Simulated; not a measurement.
Space group P312 (No. 149). a = 5.653 Å, b = 5.653 Å, c = 10.420 Å, α = 90.00°, β = 90.00°, γ = 120.00°
```json
{"atom": "Zr", "site": "6l", "symmetry": "1", "x": "0.3342", "y": "0.3244", "z": "0.8711"}
{"atom": "Zr", "site": "6l", "symmetry": "1", "x": "0.3337", "y": "0.3338", "z": "0.3742"}
{"atom": "O", "site": "2i", "symmetry": "3..", "x": "0.6667", "y": "0.3333", "z": "0.7425"}
{"atom": "O", "site": "1e", "symmetry": "3.2", "x": "0.6667", "y": "0.3333", "z": "0.0000"}
{"atom": "O", "site": "1d", "symmetry": "3.2", "x": "0.3333", "y": "0.6667", "z": "0.5000"}
{"atom": "O", "site": "1b", "symmetry": "3.2", "x": "0.0000", "y": "0.0000", "z": "0.5000"}
{"atom": "O", "site": "1a", "symmetry": "3.2", "x": "0.0000", "y": "0.0000", "z": "0.0000"}
```

Equation of state of this Zr$_{2}$O structure (not necessarily the ground state), with shape and atoms relaxed at each volume where symmetry leaves them free. It has no gap at any of these volumes. Theory: DFT r2SCAN, scalar-relativistic, plane waves, PAW.

Cutoff 500 eV; k points 6×6×4 on the computed 18-atom cell (Γ-centred); Gaussian smearing, width 0.10 eV; no spin polarisation.

```tsv
V (Å³/atom)	E − E(largest V) (meV/atom)	P (GPa)
14.099	76.92	27.04
14.580	8.70	18.68
15.060	-36.26	11.50
15.541	-61.25	5.34
16.022	-69.08	0.04
16.502	-62.17	-4.50
16.983	-42.62	-8.40
17.624	0.00	-12.73
```

Problem. Fit a third-order Birch–Murnaghan equation to E(V).

Solution. V0 = 16.03 Å³/atom, B0 = 163 GPa, B0' = 4.1.

Cost: 8 runs of about 60 core-minutes in all, on Oxide Virtual Turin-like Processor (Zen 5) (shared hosts).